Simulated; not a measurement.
**Band structure of Te2Au**

```yaml
crystal:
  lattice:
    - [3.59450, -2.20350, 0.00000]
    - [3.59450, 2.20350, 0.00000]
    - [-0.00354, 0.00000, 5.06900]
  atoms:
    - { symbol: Te, position: [0.68840, 0.68840, 0.71220] }
    - { symbol: Te, position: [0.31160, 0.31160, 0.28780] }
    - { symbol: Au, position: [0.00000, 0.00000, 0.00000] }
```

Atom numbers follow the list: Te1, Te2, Au3.

The geometry is COD entry 9011278, unchecked; take it as a test cell.

Spin–orbit coupling is left out, though it moves levels of the heavy atoms by tenths of an eV or more.

Method: DFT, PBE, all-electron LAPW, scalar-relativistic.

Sampling and basis: a Γ-centred 9×9×7 k mesh, Fermi–Dirac smearing of 0.03 eV, basis error target 0.5 meV/atom, no spin polarisation.

Points in fractions of the reciprocal vectors of this cell: Γ (0, 0, 0), C (-0.344, 0.344, 0), C2 (-0.656, -0.344, 0), Y2 (-0.5, -0.5, 0), M2 (-0.5, -0.5, 0.5), D (-0.656, -0.344, 0.5), D2 (-0.344, 0.344, 0.5), A (0, 0, 0.5). The path joins them by straight lines in the order Γ–C–C2–Y2–Γ–M2–D–D2–A; legs that retrace an earlier one aren't tabulated. Energies are in eV from the Fermi level.

(1) List the levels at Y2 between -8 and 6 eV.

(2) List the levels at A between -8 and 6 eV.

(3) List the levels at Γ between -8 and 6 eV.

(4) What is the band gap?

Answers

(1) -6.72, -4.91, -4.65, -4.39, -4.38, -3.82, -3.66, -3.54, -2.25, -0.21, 1.58, 3.06, 4.14, 4.77, 5.03.

(2) -5.72, -5.40, -4.81, -4.50, -4.34, -2.29, -2.08, -1.95, -1.40, 1.12, 1.16, 3.98, 4.37, 4.41, 5.00.

(3) -6.28, -5.68, -5.60, -4.46, -4.42, -3.51, -1.00, -0.97, -0.04, 0.02, 0.85, 2.71, 2.99, 4.80.

(4) none: with an odd electron count and no spin polarisation the bands can't all be full, a metal in this set-up (spin order or a larger cell could open a gap).

The run behind this (3 atoms in its input) needed 4.1 min on one thread (processor not recorded). The program was a development build.
